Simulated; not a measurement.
Bi: the effect of functional

Crystal: Bi.

```
CELL_PARAMETERS angstrom
3.55702 -3.19402 0.00000
3.55702 3.19402 0.00000
-1.28495 0.00000 3.17462
ATOMIC_POSITIONS crystal
Bi 0.75306 0.75306 0.85738
Bi 0.24694 0.24694 0.14262
```

This isn't the form of Bi at room conditions, which is rhombohedral.

The cell isn't the ideal one: volume scaled by 1.06.

Alike in all runs:

```yaml
Program: an electronic-structure code
Task: single point
Potentials_or_basis: all-electron LAPW, scalar-relativistic
Cutoff: 181 eV (chosen from the basis error)
Basis_error_allowed: 0.001 eV/atom
k_mesh: 6 × 6 × 9
Occupations: fermi-dirac, width 0.05 eV
Spin: no spin polarisation
```

```csv
functional,pressure (GPa),largest force (eV/Å)
LDA,?,?
PBEsol,-4.6,0.13
r2SCAN,-3.3,0.22
```

What does the run with functional LDA give?

Pressure -5.7 GPa; largest force 0.16 eV/Å.

Run times: 3 timed runs behind this (inputs of 2 atoms) took 42 to 64 s of wall time each, on one thread of Arm Neoverse N1 or Arm Neoverse V1. The hosts were shared with other jobs. The program was a development build.
